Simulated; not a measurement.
Run times of several calculations on PBr5

Cell: 24 atoms, space group Pbcm, a = 5.620 Å, b = 16.910 Å, c = 8.290 Å, α = 90.00°, β = 90.00°, γ = 90.00°.

All runs are DFT with the program on 1 thread of Intel Xeon Platinum 8488C (Sapphire Rapids) (x86_64; 16 cores open to the job, memory cap 3.0 GiB, no GPU), a shared host.

Task: Rank the runs by wall time, shortest first.
A. relaxation of the ions, PBE, 420 eV, 5×2×4 k-points, smearing 0.02 eV
B. single point, PBE, 420 eV, 5×2×4 k-points, smearing 0.02 eV
C. single point at relaxed positions, r2SCAN, 500 eV, 5×2×4 k-points, smearing 0.02 eV

Result: B (2.3 min, 1.6 GiB), C (3.3 min, 2.9 GiB), A (6.4 min, 1.8 GiB).
